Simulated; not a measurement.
Wanted: an ASE script for a run.

- Task: optical spectrum
- Functional: PBEsol
- Dispersion: D3(BJ)+ATM
- Potentials or basis: built-in PAW large core
- Cutoff: 420 eV
- Density cutoff: 2520 eV
- k mesh: 6 × 6 × 6
- Occupations: tetrahedron
- Spin: no spin polarisation
- Driver: chain
- Broadening: 0.2 eV

The structure of LiBr lies in LiBr.cif:

```cif
data_LiBr
_cell_length_a 3.89000654
_cell_length_b 3.89000654
_cell_length_c 3.89000654
_cell_angle_alpha 60.00000000
_cell_angle_beta 60.00000000
_cell_angle_gamma 60.00000000
_space_group_name_H-M_alt 'P1'
_space_group_name_Hall 'P 1'
_space_group_IT_number 1
loop_
_space_group_symop_operation_xyz
'x,y,z'
loop_
_atom_site_label
_atom_site_type_symbol
_atom_site_symmetry_multiplicity
_atom_site_Wyckoff_symbol
_atom_site_fract_x
_atom_site_fract_y
_atom_site_fract_z
_atom_site_occupancy
Br1 Br 1 a 0.4987290000 0.4947160000 0.5170580000 1
Li1 Li 1 a -0.0117620000 0.0154340000 -0.0046360000 1
```

The cell isn't the ideal one: atoms moved at random, drawn with an rms of 0.1 Å.

The input as run:

run.py

```python
import json

import ase.io
import numpy as np

import dft as az

atoms = ase.io.read("LiBr.cif")
atoms.info.pop("occupancy", None)

calculation = (
    az.Crystal.from_ase(atoms)
    .calculation()
    .basis(density_ratio=6)
    .kpoints(6, 6, 6)
    .functional("pbesol", dispersion="d3bjatm")
    .pseudopotentials(kind="paw", core="large")
    .scf(extra_bands=12)
    .occupations(method="tetrahedron")
    .optics(energy_range=(0.0, 14.0), broadening_width=0.2, nscf_kmesh=(8, 8, 8))
)
outcome = calculation.run(threads=2, events_out="events.jsonl")

report = outcome.report
for line in open("events.jsonl"):
    event = json.loads(line)
    if event["event"] == "scf_iter":
        d = event["data"]
        print(f"SCF {d['iter']:3d}  HF = {d['harris_foulkes_ev']:.6f} eV  dr2 = {d['dr2_ev']:.2e} eV")
    elif event["event"] in ("relax_step", "md_step"):
        d = event["data"]
        print(f"{event['event']} {d['step']:3d}  E = {d['lagrangian_ev']:.6f} eV")
np.set_printoptions(precision=5, suppress=True, linewidth=110)
print("converged:", report["converged"], "after", report["n_iterations"], "iterations")
print(f"free energy {report['free_energy_ev']:.6f} eV, Fermi level {report['fermi_energy_ev']:.4f} eV")
for key in ("band_edges_ev", "magnetization_mub", "site_moments_mub", "site_moments_nc_mub", "forces_ev_ang",
                "stress_gpa"):
    if report.get(key) is not None:
        print(key, np.array(report[key]), sep="\n")
```

Potentials or basis: built-in PAW large core.

Command:

```console
$ python run.py
```

It gave:

```
Band gap on the k mesh : 4.76 eV, direct
```

Caveat: spectra need much finer meshes, so this one isn't converged; independent-particle spectra lack excitons; this set keeps more shells in the core, which shifts pressures and gaps.

Wall time 66 s on 2 threads of Arm Neoverse V1, with other jobs on the host, peak memory 0.88 GiB.
